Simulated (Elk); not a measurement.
# Deep levels in TiBr2

```
Ti Br
1.0
     3.88138    0.00000    0.00000
    -1.94069    3.36138    0.00000
     0.00000    0.00000    6.42353
Ti Br
1 2
Direct
  0.00000 0.00000 0.00000
  0.33333 0.66667 0.23488
  0.66667 0.33333 0.76512
```

Atoms are numbered in the order listed.

The conventional cell has a = 3.881 Å, b = 3.881 Å, c = 6.424 Å, α = 90.00°, β = 90.00°, γ = 120.00°. Around Ti (atom 1) lie 6 Br at 2.70 Å. Around Br (atom 2) lie 3 Ti at 2.70 Å.

Structure from Materials Project entry mp-27785 (possibly hypothetical), not relaxed further.

Runs of this kind can end on a higher state of the open shell or of the magnetic order, so this needn't be the ground state of the method.

Method: DFT, PBE, all-electron APW+lo, Dirac cores, scalar-relativistic bands in Elk 11.2.3 with local patches.

Sampling and basis: a Γ-centred 9×9×5 k mesh, Fermi–Dirac smearing of 0.0544 eV, R·Kmax = 8 on the mean sphere radius, lmax = 10, spin-polarised from start moments Ti1 up, ending with a cell moment of 2.00 μB; no run of a second program bears this one out, and levels, gaps and moments can depend on Elk's basis and start.

Levels are Kohn–Sham eigenvalues in eV below the Fermi level. Cores are solved by the Dirac equation on point nuclei, without Breit or QED terms; the bands are scalar-relativistic. These are initial-state values: measured binding energies are usually larger (except deep s levels of the heaviest atoms), while splittings and shifts carry over better.

Ti1 (sphere radius 2.35 bohr, 20.16 e inside): 1s 4862.9, 2s 531.42, 2p1/2 442.61, 2p3/2 436.84
Br2 (sphere radius 2.35 bohr, 33.40 e inside): 1s 13309.5, 2s 1728.18, 2p1/2 1555.81, 2p3/2 1508.31, 3s 233.84, 3p1/2 173.92, 3p3/2 167.08

Task: What are the spin–orbit splittings of the core shells of Br2?

Result: 2p 47.5 eV, 3p 6.8 eV.

Timing: the Elk run behind this (3 atoms in its input) took 6.1 min (wall time) on one thread (processor not recorded).
